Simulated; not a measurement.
All cells below were computed with PBE (plane-wave PAW, no spin polarisation, atoms fixed as given).

**Question.** Which of them gave these results: gap on the mesh 1.69 eV, pressure 7.7 GPa, largest force 0.29 eV/Å, largest positive Bader charge +2.21 e?
A.
CaBi2 (420 eV, 8×8×7 mesh on the cell that ran, as a rule the primitive one, fermi-dirac 0.1 eV)
```cif
data_structure
_symmetry_space_group_name_H-M 'Cmcm'
_symmetry_Int_Tables_number 63
_cell_length_a 4.6875
_cell_length_b 17.0345
_cell_length_c 4.6034
_cell_angle_alpha 90.000
_cell_angle_beta 90.000
_cell_angle_gamma 90.000
_cell_volume 367.58
loop_
_atom_site_label
_atom_site_type_symbol
_atom_site_symmetry_multiplicity
_atom_site_Wyckoff_symbol
_atom_site_fract_x
_atom_site_fract_y
_atom_site_fract_z
_atom_site_occupancy
Ca1 Ca 4 c 0.50000 0.59740 0.25000 1
Bi1 Bi 4 c 0.50000 0.93420 0.25000 1
Bi2 Bi 4 c 0.00000 0.74490 0.25000 1
```
B.
TiPbO3 (420 eV, 6×6×6 mesh on the cell that ran, as a rule the primitive one, fermi-dirac 0.1 eV)
Space group P4mm (No. 99). a = 3.877 Å, b = 3.877 Å, c = 4.143 Å, α = 90.00°, β = 90.00°, γ = 90.00°
| atom | site | symmetry | x | y | z |
| --- | --- | --- | --- | --- | --- |
| Pb | 1a | 4mm | 0.0000 | 0.0000 | 0.0000 |
| Ti | 1b | 4mm | 0.5000 | 0.5000 | 0.5410 |
| O | 1b | 4mm | 0.5000 | 0.5000 | 0.1148 |
| O | 2c | 2mm. | 0.5000 | 0.0000 | 0.6208 |
C.
KMgH3 (420 eV, 6×6×6 mesh on the cell that ran, as a rule the primitive one, cold 0.2668 eV)
```
H Mg K
1.0
     4.04980    0.00000    0.00000
     0.00000    4.04980    0.00000
     0.00000    0.00000    4.04980
H Mg K
3 1 1
Direct
  0.00000 0.50000 0.50000
  0.50000 0.00000 0.50000
  0.50000 0.50000 0.00000
  0.50000 0.50000 0.50000
  0.00000 0.00000 0.00000
```

**Answer.** B. The others gave CaBi2: no gap, 1.2 GPa; KMgH3: gap 2.39 eV, -0.7 GPa.

Origins: CaBi2, a database entry at a rescaled volume; TiPbO3, a database entry at a rescaled volume; KMgH3, a database entry at a rescaled volume. Caveats for one or more cells: no spin-orbit coupling, which can shift this gap by tenths of an eV; wide smearing.

Cost: 3 timed runs behind this (inputs of 5 to 10 atoms) needed 28 s to 2 min of wall time each, on one thread of Intel Xeon 6975P-C (Granite Rapids), where recorded. Launch command of the longest: `dft run input.yaml --threads 1 --pin off --max-ram 2560MiB --backend cpu --events-out ev --progress --plain --runs-dir out`. Some hosts were shared, and the program was a development build.
